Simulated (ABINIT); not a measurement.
HgTe:

```xyz
6
Lattice="4.6554 0.0000 0.0000 -2.3277 4.0317 0.0000 0.0000 0.0000 10.4232" Properties=species:S:1:pos:R:3 pbc="T T T"
Hg    3.1837    0.0000    3.4744
Hg   -1.5918    2.7571    6.9488
Hg    0.7359    1.2746    0.0000
Te    2.3949    0.0000    8.6860
Te   -1.1974    2.0740    1.7372
Te    1.1303    1.9577    5.2116
```

Measurements of this composition are mostly on another form, of space group No. 216.

| Quantity | Value |
| --- | --- |
| Program | ABINIT 10.8.3 (patched build) |
| Task | relaxation of cell and atoms |
| Functional | PBEsol |
| Potentials or basis | JTH PAW PBE v2.0 |
| Cutoff | 626 eV |
| k mesh | 5 × 5 × 2 |
| Occupations | fermi-dirac, width 0.05 eV |
| Spin | no spin polarisation |

At the start: pressure -1.4 GPa; volume 32.61 Å³/atom.

**Question.** Where does the relaxation end?

**Answer.** Over 19 steps the energy falls by 18.8 meV/atom and the volume is 29.91 Å³/atom (-8.3 %); space group P3_121 (No. 152, to 0.05 Å).

The path:
```
step  energy change (eV)  largest force (eV/Å)  pressure (GPa)  volume (Å³)
   1              0.0000                0.0663           -1.40       195.64
   2             -0.0071                0.0920           -1.24       194.80
   3             -0.0363                0.3106            0.25       187.74
   4             -0.0392                0.2937            0.19       187.72
   5             -0.0848                0.1048           -0.18       182.79
   6             -0.0887                0.1156           -0.02       180.48
   7             -0.0893                0.1165            0.01       179.97
   8             -0.0914                0.1137            0.09       178.90
   9             -0.0950                0.0990            0.17       177.68
  10             -0.1009                0.0726            0.20       176.97
  11             -0.1072                0.0545            0.12       177.41
  12             -0.1098                0.0229            0.00       178.71
  13             -0.1102                0.0184            0.00       179.18
  14             -0.1103                0.0185            0.01       179.25
  15             -0.1110                0.0204            0.06       179.43
  16             -0.1118                0.0310            0.09       179.54
  17             -0.1127                0.0265            0.08       179.57
  18             -0.1130                0.0102            0.03       179.52
  19             -0.1130                0.0012            0.00       179.49
```

Final structure:
```yaml
crystal:
  lattice:
    - [4.51508, 0.00000, 0.00000]
    - [-2.25754, 3.91017, 0.00000]
    - [0.00000, 0.00000, 10.16648]
  atoms:
    - { symbol: Hg, position: [0.64598, 0.00000, 0.33333] }
    - { symbol: Hg, position: [0.00000, 0.64598, 0.66667] }
    - { symbol: Hg, position: [0.35402, 0.35402, 0.00000] }
    - { symbol: Te, position: [0.54478, 0.00000, 0.83333] }
    - { symbol: Te, position: [0.00000, 0.54478, 0.16667] }
    - { symbol: Te, position: [0.45522, 0.45522, 0.50000] }
```

Caveat: the PAW data sets were made with another functional, which shifts forces and pressure a little.

Time and hardware: the PBEsol cell relaxation behind this (6 atoms in its input) took 18 min of wall time on 4 MPI ranks of Arm Neoverse V2. Launch command: `mpirun --bind-to none -np 4 abinit run.abi > log 2>&1`. The host was shared, so the time is rough.
